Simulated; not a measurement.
Bulk crystal (PbIF) after relaxation:

Space group P4/nmm:1 (No. 129). a = 4.218 Å, b = 4.218 Å, c = 8.914 Å, α = 90.00°, β = 90.00°, γ = 90.00°
```csv
atom,site,symmetry,x,y,z
Pb,2c,4mm,0.5000,0.0000,0.1648
I,2c,4mm,0.5000,0.0000,0.6603
F,2a,-4m2,0.0000,0.0000,0.0000
```

Miller indices refer to the conventional cell of P4/nmm (No. 129), a = 4.218 Å, b = 4.218 Å, c = 8.914 Å, α = 90.00°, β = 90.00°, γ = 90.00°. The bulk's gap is 1.83 eV.

Computed with DFT PBE+D3(BJ), scalar-relativistic, plane waves, PAW. Cutoff 420 eV, Gaussian smearing of 0.05 eV, no spin polarisation. A dipole correction acts along the normal.

A relaxed slab with low-index faces, about a nanometre thick, has these properties:

For this slab, the surface energy (mean of both faces) is 0.14 J/m² and the gap of the slab on the mesh is 2.04 eV.

**Question.** Which low-index plane was cut, and which atoms end it?

**Answer.** The (001) plane, with I in the top plane and I in the bottom one as cut, before relaxation. The planes from bottom to top: I, Pb, F2, Pb, I, I, Pb, F2, Pb, I.

Spin-orbit coupling is left out, which matters for the bands of heavy elements.

Wall times, where recorded: PBE+D3(BJ) cell relaxation (6 atoms), 76 s on one thread of Arm Neoverse V2; PBE+D3(BJ) single point (12 atoms), 93 s on one thread (processor not recorded); PBE+D3(BJ) relaxation (12 atoms), 3 min on one thread (processor not recorded). Each time covers all that its run computed. Some hosts were shared, and the program was a development build.
